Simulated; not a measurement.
YSi:

```
Y Si
1.0
     2.14330   -5.28377    0.00000
     2.14330    5.28377    0.00000
     0.00000    0.00000    3.83365
Y Si
2 2
Cartesian
  2.1433 -3.7977 0.9584
  2.1433 3.7977 2.8752
  2.1433 -0.7981 0.9584
  2.1433 0.7981 2.8752
```

The cell is a database's computed one.

Program: an electronic-structure code. Alike in all runs: potentials or basis built-in PAW; no spin polarisation; cell as given; k mesh 7 × 7 × 7; smearing fermi-dirac 0.05 eV.

Order these runs on this cell by their pressure, lowest first.
A. level LDA+U; U Y d U = 8 eV; cutoff (eV) 420; points for each segment of the path 14; hubbard projectors ortho-atomic (the default); double counting fll (the default)
B. level PBE; cutoff (eV) 350
C. level RPBE; cutoff (eV) 420; points for each segment of the path 14

B (0.0 GPa), C (1.9 GPa), A (7.4 GPa).

Caveats: the PAW data sets come from PBE, with cores solved anew for the run's functional, which leaves a small shift of forces and pressure (some runs); U without spin polarisation on a metal has little footing (some runs); the U is typed as a test and isn't derived for this compound (some runs); the cutoff lies under the one recommended for these potentials (some runs).

Wall times with 4 atoms in the input: PBE single point, 4 s; RPBE band structure, 13 s; LDA+U band structure, 22 s. They ran on 2 threads of Arm Neoverse N1. Each time covers all that its run computed. The hosts were shared with other jobs. The program was a development build.
